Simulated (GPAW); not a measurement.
Runs of GPAW 26.7.0 on AlN. Symmetry: P6_3mc, No. 186, hexagonal system. Conventional cell: a = 3.113 Å, b = 3.113 Å, c = 4.981 Å, α = 90.00°, β = 90.00°, γ = 120.00°. Al (site symmetry 3m) is surrounded by 4 N at 1.89 Å. Around N (site symmetry 3m) lie 4 Al at 1.89 Å. 

| task | level | potentials or basis | cell | optimizer | fmax | max steps | gap on the mesh (eV) | pressure (GPa) | relaxed volume (Å³/atom) | largest force (eV/Å) |
| --- | --- | --- | --- | --- | --- | --- | --- | --- | --- | --- |
| relaxation of cell and atoms | r4SCAN | GPAW PAW data sets (gpaw-data 1.2.1), pw | relaxed | BFGS | 0.02 eV/Å | 40 | 4.90 | 0.0 | 10.42 | - |
| relaxation of cell and atoms | PBEsol+D3(BJ)+ATM | PAW data sets generated in the run's folder for this functional, pw | relaxed | BFGS | 0.02 eV/Å | 60 | 4.21 | 0.0 | 10.35 | 0.01 |
| relaxation of cell and atoms | PBEsol | PAW data sets generated in the run's folder for this functional, pw | relaxed | BFGS | 0.02 eV/Å | 60 | 4.08 | 0.0 | 10.50 | 0.01 |
| relaxation of cell and atoms | PBEsol+D3(BJ) | PAW data sets generated in the run's folder for this functional, pw | relaxed | BFGS | 0.02 eV/Å | 60 | 4.23 | 0.0 | 10.33 | 0.01 |
| relaxation of cell and atoms | PBEsol+D4 | PAW data sets generated in the run's folder for this functional, pw | relaxed | BFGS | 0.02 eV/Å | 60 | 4.19 | 0.0 | 10.37 | 0.01 |
| relaxation of cell and atoms | PBEsol+D3 | PAW data sets generated in the run's folder for this functional, pw | relaxed | BFGS | 0.02 eV/Å | 60 | 4.18 | 0.0 | (b) | 0.01 |
| relaxation of cell and atoms | RPBE+D3 | the program's PAW data sets (release 1.2.1) made for this functional, pw | relaxed | LBFGS | 0.02 eV/Å | 40 | 4.13 | -0.1 | (a) | 0.01 |

Alike in all rows: no spin polarisation; k mesh 7 × 7 × 4; cutoff (eV) 800; smearing fermi-dirac 0.05 eV.

Estimate the missing entries.

(a) 10.59; (b) 10.39.

Caveats: the real-space grid changes only in steps as the cell moves; the PAW data sets were made with another functional, which shifts forces and pressure a little (some runs).

Runs at the PBE level aren't shown here.

Timing: 7 timed runs behind this (inputs of 4 atoms) needed 50 s to 5.6 min of wall time each (median 65 s), on one thread of Intel Xeon 6975P-C (Granite Rapids) or Intel Xeon Platinum 8581C (Emerald Rapids). Of these: PBEsol+D3(BJ) cell relaxation, 50 s; PBEsol+D3 cell relaxation, 58 s; RPBE+D3 cell relaxation, 65 s; PBEsol cell relaxation, 67 s; PBEsol+D4 cell relaxation, 1.7 min; r4SCAN cell relaxation, 5.6 min. This isn't a like-for-like benchmark. The hosts were shared with other jobs.
